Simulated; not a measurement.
# HBr: do energies and stresses tell the same story?

Computed with DFT PBE+D3(BJ), scalar-relativistic, plane waves, PAW.

Cutoff 420 eV; k points 16×16×16 on the computed 2-atom cell (Γ-centred); Gaussian smearing, width 0.10 eV; no spin polarisation.

Relaxed cell: Fm-3m, a = 4.813 Å, b = 4.813 Å, c = 4.813 Å, α = 90.00°, β = 90.00°, γ = 90.00°, 2 atoms in the primitive cell. Whether it is the stable form of this composition wasn't checked.

Energies at zero smearing and pressures from the stress tensor, at volumes with shape and atoms relaxed:
```tsv
V (Å³/atom)	E − E(first) (meV/atom)	P (GPa)
12.266	0.00	9.29
12.684	-20.42	6.40
13.102	-33.79	3.88
13.520	-41.05	1.76
13.939	-43.22	0.00
14.357	-41.21	-1.46
14.775	-35.75	-2.68
15.332	-24.03	-4.01
```

Q: Check P = −dE/dV between neighbouring volumes, and get the bulk modulus from the pressures alone.

A: With 1 eV/Å³ = 160.2 GPa:
| middle V (Å³/atom) | −ΔE/ΔV (GPa) | mean P (GPa) |
| --- | --- | --- |
| 12.475 | 7.823 | 7.844 |
| 12.893 | 5.123 | 5.139 |
| 13.311 | 2.782 | 2.821 |
| 13.730 | 0.830 | 0.880 |
| 14.148 | -0.768 | -0.730 |
| 14.566 | -2.095 | -2.071 |
| 15.054 | -3.368 | -3.346 |

The two differ by 0.05 GPa at most. The mean of two end pressures misses the average over a step by about ΔV² P″/12, up to 0.04 GPa here; with that taken off 0.02 GPa remains. Around V = 13.939 Å³/atom, the two neighbours give B = −V ΔP/ΔV = 13.939 × 3.22 / 0.836 = 53.7 GPa, against B0 = 53.4 GPa from the Birch–Murnaghan fit of the energies.

Wall time of the runs with 2 atoms in the input, where recorded: PBE+D3(BJ) single point (8 runs), 0.63 to 16 s each; PBE+D3(BJ) cell relaxation, 10 s. They ran on one thread of AMD EPYC 9R45 (Zen 5) or Arm Neoverse V1. Launch command: `dft run input.yaml --threads 1 --pin off --max-ram 2560MiB --backend cpu --events-out ev --progress --plain --runs-dir out`. Each time covers all that its run computed. The hosts were shared, and the program was a development build.
